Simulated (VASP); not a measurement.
# AlP (F-43m) in VASP: notebook, part 4 of 4

VASP 6.6.1. The steps go on from the part before.

**5. G0W0 quasiparticle levels, PBE**

Input file POSCAR:

```
AlP
1.0
    0.0000000000      2.7255000000      2.7255000000
    2.7255000000      0.0000000000      2.7255000000
    2.7255000000      2.7255000000      0.0000000000
P Al
1 1
Direct
    0.7500000000      0.7500000000      0.7500000000
    0.0000000000      0.0000000000      0.0000000000
```

Input file INCAR.step1:

```
PREC = Accurate
ENCUT = 450
EDIFF = 1E-8
ISMEAR = 0
SIGMA = 0.01
LREAL = False
LASPH = True
NELM = 60
ALGO = Normal
LWAVE = True
LCHARG = False
GGA = PE
```

Input file INCAR.step2:

```
PREC = Accurate
ENCUT = 450
EDIFF = 1E-8
ISMEAR = 0
SIGMA = 0.01
LREAL = False
LASPH = True
NELM = 1
ALGO = Exact
LWAVE = True
LCHARG = False
GGA = PE
NBANDS = 52
LOPTICS = True
ISTART = 1
```

Input file INCAR.step3:

```
PREC = Accurate
ENCUT = 450
EDIFF = 1E-8
ISMEAR = 0
SIGMA = 0.01
LREAL = False
LASPH = True
ALGO = EVGW0
LWAVE = False
LCHARG = False
GGA = PE
NELMGW = 1
NBANDS = 52
ENCUTGW = 260
NOMEGA = 48
PRECFOCK = Fast
ISTART = 1
NBANDSGW = 12
```

Input file KPOINTS:

```
Automatic mesh
0
Gamma
  3 3 3
```

Potentials or basis: VASP PAW PBE potentials, release 64 (P_GW, Al_GW).

Launch:

```bash
$ cat potpaw_PBE.64/P_GW/POTCAR potpaw_PBE.64/Al_GW/POTCAR > POTCAR
$ cp INCAR.step1 INCAR
$ mpirun -np 1 vasp_std > vasp.out
$ cp INCAR.step2 INCAR
$ mpirun -np 1 vasp_std > vasp.out
$ cp INCAR.step3 INCAR
$ mpirun -np 1 vasp_std > vasp.out
```

OUTCAR:

```text
PREC = Accurate
   ENCUT = 450
   EDIFF = 1E-8
   ISMEAR = 0
   LREAL = False
   LASPH = True
   GGA = PE
   NELMGW = 1
   ENCUTGW = 260
   PRECFOCK = Fast
   ISTART = 1

 Found      4 irreducible k-points:

 Following reciprocal coordinates:
            Coordinates               Weight
  0.000000  0.000000  0.000000      1.000000
[... 85 lines left out ...]
      2       4.0186       3.5845     -12.5528     -11.9873     -14.4720       0.7677       2.0000       0.0711
      3       4.0186       3.5845     -12.5528     -11.9873     -14.4720       0.7677       2.0000       0.0711
      4       4.0186       3.5845     -12.5528     -11.9873     -14.4720       0.7677       2.0000       0.0711
      5       7.3455       7.7925      -9.5482     -10.1275      -5.2000       0.7716       0.0000      -0.1002
      6       8.5126       9.0084      -8.9954      -9.6479      -4.7204       0.7598       0.0000      -0.1016
      7       8.5126       9.0084      -8.9954      -9.6479      -4.7204       0.7598       0.0000      -0.1016
      8       8.5126       9.0084      -8.9954      -9.6479      -4.7204       0.7598       0.0000      -0.1016
      9      12.7747      13.3978      -9.1201      -9.9378      -4.1382       0.7620       0.0000      -0.1761
     10      12.7747      13.3978      -9.1201      -9.9378      -4.1382       0.7620       0.0000      -0.1761
     11      14.2953      14.3788      -7.6176      -7.7231      -2.1975       0.7924       0.0000      -0.4108
     12      16.2347      16.3637      -7.8165      -7.9861      -2.0547       0.7601       0.0000      -0.5995
[... 36 lines left out ...]
      1      -5.3117      -5.6852     -12.6064     -12.0561     -18.5217       0.6787       2.0000       0.8575
      2      -0.9402      -1.5435     -11.2501     -10.4171     -14.5550       0.7243       2.0000       0.2107
      3       0.4339      -0.1835     -10.9908     -10.1583     -13.5865       0.7417       2.0000       0.1337
      4       2.5228       1.9948     -11.9759     -11.2765     -14.1946       0.7550       2.0000       0.0820
      5       6.7839       7.0719      -8.4126      -8.7830      -4.3897       0.7774       0.0000      -0.0862
      6      10.4000      10.8479      -9.4662     -10.0455      -4.9274       0.7731       0.0000      -0.1498
      7      11.5511      12.0424      -9.1684      -9.8324      -4.1493       0.7399       0.0000      -0.2127
      8      11.8214      12.3919      -9.8853     -10.6622      -5.0235       0.7344       0.0000      -0.1879
      9      12.9114      13.4286      -9.1206      -9.8046      -4.0419       0.7561       0.0000      -0.2417
     10      12.9183      13.2747      -8.8507      -9.3301      -3.2712       0.7434       0.0000      -0.3231
     11      19.2473      19.5080      -8.3872      -8.7317      -2.4092       0.7568       0.0000      -0.7255
     12      19.7016      19.9021      -8.4489      -8.7127      -2.3057       0.7600       0.0000      -0.8346
```

Run time: 32 s. Hardware: 1 thread of Intel Xeon Platinum 8259CL at 2.50GHz (Skylake/Cascade Lake), shared host; peak memory 0.39 GiB.

These settings aren't checked as converged: the numbers below hold their error.

Results:

```
Band gap on the k mesh, mean-field level : 2.15 eV, indirect (least direct gap 3.33 eV)
Quasiparticle gap                        : 2.83 eV
Least direct quasiparticle gap           : 4.21 eV
```

Caveat: the k mesh is coarse (spacing up to 0.67 Å⁻¹), so the values aren't converged; bands, screening cutoff and mesh are small and nothing is extrapolated, so the quasiparticle values aren't converged; an odd mesh through Γ misses points on the zone boundary, where band edges often lie.

**6. G0W0 quasiparticle levels, PBE**

POSCAR is that of step 5.

INCAR.step1 is that of step 5.

Edit INCAR.step2 of step 5 so:

```diff
@@ -12,3 +12,3 @@
 GGA = PE
-NBANDS = 52
+NBANDS = 101
 LOPTICS = True
```

Edit INCAR.step3 of step 5 so:

```diff
@@ -12,4 +12,4 @@
 NELMGW = 1
-NBANDS = 52
-ENCUTGW = 260
+NBANDS = 101
+ENCUTGW = 200
 NOMEGA = 48
```

KPOINTS is that of step 5.

Potentials or basis: VASP PAW PBE potentials, release 64 (P_GW, Al_GW).

Launch:

```bash
$ cat potpaw_PBE.64/P_GW/POTCAR potpaw_PBE.64/Al_GW/POTCAR > POTCAR
$ cp INCAR.step1 INCAR
$ mpirun -np 1 vasp_std > vasp.out
$ cp INCAR.step2 INCAR
$ mpirun -np 1 vasp_std > vasp.out
$ cp INCAR.step3 INCAR
$ mpirun -np 1 vasp_std > vasp.out
```

OUTCAR:

```text
PREC = Accurate
   ENCUT = 450
   EDIFF = 1E-8
   ISMEAR = 0
   LREAL = False
   LASPH = True
   GGA = PE
   NELMGW = 1
   ENCUTGW = 200
   PRECFOCK = Fast
   ISTART = 1

 Found      4 irreducible k-points:

 Following reciprocal coordinates:
            Coordinates               Weight
  0.000000  0.000000  0.000000      1.000000
[... 85 lines left out ...]
      2       4.0186       3.3681     -12.8377     -11.9873     -14.4720       0.7649       2.0000       0.0633
      3       4.0186       3.3681     -12.8377     -11.9873     -14.4720       0.7649       2.0000       0.0633
      4       4.0186       3.3681     -12.8377     -11.9873     -14.4720       0.7649       2.0000       0.0633
      5       7.3455       7.6366      -9.7499     -10.1275      -5.2000       0.7709       0.0000      -0.1017
      6       8.5126       8.8470      -9.2057      -9.6479      -4.7204       0.7562       0.0000      -0.1018
      7       8.5126       8.8470      -9.2057      -9.6479      -4.7204       0.7562       0.0000      -0.1018
      8       8.5126       8.8470      -9.2057      -9.6479      -4.7204       0.7562       0.0000      -0.1018
      9      12.7747      13.2004      -9.3792      -9.9378      -4.1382       0.7622       0.0000      -0.1825
     10      12.7747      13.2004      -9.3792      -9.9378      -4.1382       0.7622       0.0000      -0.1825
     11      14.2953      14.2559      -7.7729      -7.7231      -2.1975       0.7895       0.0000      -0.4119
     12      16.2347      16.2202      -8.0053      -7.9861      -2.0547       0.7571       0.0000      -0.5942
[... 36 lines left out ...]
      1      -5.3117      -5.8543     -12.8552     -12.0561     -18.5217       0.6790       2.0000       0.8427
      2      -0.9402      -1.6893     -11.4497     -10.4171     -14.5550       0.7254       2.0000       0.2011
      3       0.4339      -0.3350     -11.1922     -10.1583     -13.5865       0.7437       2.0000       0.1231
      4       2.5228       1.8083     -12.2240     -11.2765     -14.1946       0.7540       2.0000       0.0703
      5       6.7839       6.9392      -8.5833      -8.7830      -4.3897       0.7778       0.0000      -0.0890
      6      10.4000      10.6601      -9.7072     -10.0455      -4.9274       0.7689       0.0000      -0.1473
      7      11.5511      11.8677      -9.4043      -9.8324      -4.1493       0.7396       0.0000      -0.2132
      8      11.8214      12.1920     -10.1591     -10.6622      -5.0235       0.7367       0.0000      -0.1878
      9      12.9114      13.2346      -9.3765      -9.8046      -4.0419       0.7550       0.0000      -0.2462
     10      12.9183      13.1212      -9.0565      -9.3301      -3.2712       0.7415       0.0000      -0.3245
     11      19.2473      19.3193      -8.6360      -8.7317      -2.4092       0.7530       0.0000      -0.7215
     12      19.7016      19.7179      -8.6912      -8.7127      -2.3057       0.7589       0.0000      -0.8330
```

OUTCAR.step2:

```text
PREC = Accurate
   ENCUT = 450
   EDIFF = 1E-8
   ISMEAR = 0
   LREAL = False
[... 518 lines left out ...]
     0.00000    16.59632    16.59632    16.59632    -0.00000    -0.00000    -0.00000
     1.28301    18.31573    18.31573    18.31573    -0.00000    -0.00000    -0.00000
     2.56603    27.82383    27.82383    27.82383     0.00000    -0.00000    -0.00000
     3.84904    -3.48548    -3.48548    -3.48548    -0.00000    -0.00000    -0.00000
     5.13205   -16.46663   -16.46663   -16.46663     0.00000    -0.00000     0.00000
     6.41506   -13.25292   -13.25292   -13.25292     0.00000     0.00000     0.00000
[... 92 lines left out ...]
   125.73523     0.97755     0.97755     0.97755     0.00000     0.00000     0.00000
   127.01824     0.97802     0.97802     0.97802     0.00000     0.00000     0.00000
```

Wall time 30 s (1 thread of Intel Xeon Platinum 8259CL at 2.50GHz (Skylake/Cascade Lake), shared host); peak memory 0.28 GiB.

The run converged, but some of its settings lie outside the range that counts as converged, so its numbers aren't taken as properties of the crystal.

What came out:

| Quantity | Value |
| --- | --- |
| Band gap on the k mesh, mean-field level | 2.15 eV, indirect (least direct gap 3.33 eV) |
| Quasiparticle gap | 2.92 eV |
| Least direct quasiparticle gap | 4.27 eV |

Caveat: the k mesh is coarse (spacing up to 0.67 Å⁻¹), so the values aren't converged; bands, screening cutoff and mesh are small and nothing is extrapolated, so the quasiparticle values aren't converged; an odd mesh through Γ misses points on the zone boundary, where band edges often lie.

**7. The reference run**

An earlier run on the cell as given: functional PBE; potentials or basis VASP PAW PBE potentials, release 64 (P, Al); cutoff 520 eV; k mesh 8 × 8 × 8; occupations fermi-dirac, width 0.05 eV; no spin polarisation.

* Pressure: 2.6 GPa
* Band gap on the k mesh: 1.57 eV, indirect (least direct gap 3.35 eV)
